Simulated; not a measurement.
Runs of the program on InAs. It takes space group P6_3mc (No. 186, hexagonal). Conventional cell: a = 4.311 Å, b = 4.311 Å, c = 7.089 Å, α = 90.00°, β = 90.00°, γ = 120.00°. In (site symmetry 3m) is surrounded by 4 As at 2.64 to 2.65 Å. As (site symmetry 3m) is surrounded by 4 In at 2.64 to 2.65 Å. Measurements of this composition are mostly on another form, of space group No. 216.

```csv
task,level,spin,cell,k mesh,cutoff (eV),points for each segment of the path,atoms under strain,gap on the mesh (eV),pressure (GPa),relaxed volume (Å³/atom),largest force (eV/Å)
band structure,PBEsol,off,as given,7 × 7 × 4,420,14,-,none,-0.6,-,-
band structure,BLYP,off,as given,7 × 7 × 4,420,14,-,none,5.0,-,0.02
relaxation of cell and atoms,BLYP,off,relaxed,7 × 7 × 4,420,-,-,-,0.0,31.48,0.01
relaxation of cell and atoms,RPBE,off,relaxed,7 × 7 × 4,420,-,-,-,0.0,30.61,-
band structure,r2SCAN,off,as given,7 × 7 × 4,500,14,-,0.13,-0.1,-,-
elastic constants,PBEsol,off,as given,5 × 5 × 3,420,-,clamped,none,-0.5,-,0.02
elastic constants,LDA,off,as given,5 × 5 × 3,420,-,relaxed,none,-2.2,-,-
band structure,revPBE,off,as given,7 × 7 × 4,420,14,-,none,(a),-,0.01
relaxation of cell and atoms,PBEsol,off,relaxed,7 × 7 × 4,420,-,-,-,0.0,28.20,-
band structure,PBEsol,"SOC, no magnetisation",as given,5 × 5 × 3,420,14,-,-,-0.6,-,0.01
band structure,RPBE,off,as given,7 × 7 × 4,420,14,-,none,(b),-,0.01
band structure,LDA,"SOC, no magnetisation",as given,5 × 5 × 3,420,14,-,0.06,-2.2,-,0.01
```

Alike in all rows: potentials or basis built-in PAW; smearing fermi-dirac 0.05 eV.

Task: Fill in the values left out.

Result: (a) 3.2; (b) 3.6.

Caveats: the PAW data sets come from PBE, with cores solved anew for the run's functional, which leaves a small shift of forces and pressure; this crystal is a semiconductor, whose small gap the functional closes, so the metal is an error of the method (some runs); spin-orbit coupling is left out, which moves the levels of the heavy elements (some runs); the plane-wave basis is chosen anew once the cell has moved, so the energies of steps on either side of that aren't comparable (some runs); elastic constants of metals need much finer meshes, so these are rough (some runs); the k mesh misses the band edges, so the gap on the mesh is wider than the one along the path (some runs).

A k mesh can miss the band edges, and rows without SOC leave out spin-orbit coupling on As, In.

A gap of «none» marks a metal or a gap under the smearing width.

Runs at the PBE level aren't shown here.

Cost: 12 timed runs behind this (inputs of 4 atoms) needed 23 s to 3.6 min of wall time each (median 35 s), on 2 threads of Intel Xeon at 2.5 GHz (Skylake/Cascade Lake). Among them: PBEsol cell relaxation, 23 s; PBEsol band structure, 25 s; RPBE cell relaxation, 32 s; r2SCAN band structure, 50 s; LDA band structure with spin-orbit coupling, 2.7 min; LDA elastic-constant run, 3.6 min. Launch command: `dft run input.yaml --threads 2 --pin off --max-ram 5632MiB --backend cpu --events-out ev --progress --plain --runs-dir out`. Each time covers all that its run computed. The hosts were shared, and the program was a development build.
